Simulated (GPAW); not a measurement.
Set up this calculation in GPAW 26.7.0, as an ASE script.

```yaml
Task: single point
Functional: LDA
Potentials_or_basis: the program's PAW data sets (release 1.2.1) made for this functional
Cutoff: 600 eV
Basis: pw
k_mesh: 9 × 9 × 8
Occupations: fermi-dirac, width 0.05 eV
Spin: no spin polarisation
Maxiter: 150
```

TaRu:

```
Ta Ru
1.0
     3.05300    0.00000    0.00000
     0.00000    3.05300    0.00000
     0.00000    0.00000    3.38900
Ta Ru
1 1
Direct
  0.50000 0.50000 0.50000
  0.00000 0.00000 0.00000
```

One way to write it, as run:

run.py

```python
from ase import Atoms
from ase.dft.bandgap import bandgap
from ase.io import write
from ase.units import GPa
from gpaw import GPAW, PW

atoms = Atoms(['Ta', 'Ru'],
              cell=[[3.053, 0.0, 0.0],
                    [0.0, 3.053, 0.0],
                    [0.0, 0.0, 3.389]],
              scaled_positions=[[0.5, 0.5, 0.5],
                                [0.0, 0.0, 0.0]],
              pbc=True)

calc = GPAW(mode=PW(600),
            xc='LDA',
            kpts={'size': (9, 9, 8), 'gamma': True},
            occupations={'name': 'fermi-dirac', 'width': 0.05},
            nbands=28,
            convergence={'density': 1e-05, 'energy': 1e-05},
            maxiter=150,
            txt='gpaw.txt')
atoms.calc = calc
energy = atoms.get_potential_energy()
forces = atoms.get_forces()
stress = atoms.get_stress()
calc.write('gs.gpw')
write('result.traj', atoms)
print(f'Energy: {energy:.6f} eV')
print('Forces (eV/A):')
print(forces.round(4))
print('Stress (GPa):', (stress / GPa).round(3))
print('Fermi level:', round(calc.get_fermi_level(), 4), 'eV')
print(f'Gap: {bandgap(calc)[0]:.4f} eV, direct: {bandgap(calc, direct=True)[0]:.4f} eV')
```

Potentials or basis: the program's PAW data sets (release 1.2.1) made for this functional, pw.

The run is started by

```console
$ OMP_NUM_THREADS=1 python run.py
```

It gave:

| Item | Value |
| --- | --- |
| Pressure | -10.9 GPa |
| Band gap on the k mesh | none (metal or under the smearing width) |

Wall time 25 s on 1 thread of Intel(R) Xeon(R) 6975P-C (Granite Rapids), with other jobs on the host, peak memory 0.18 GiB.
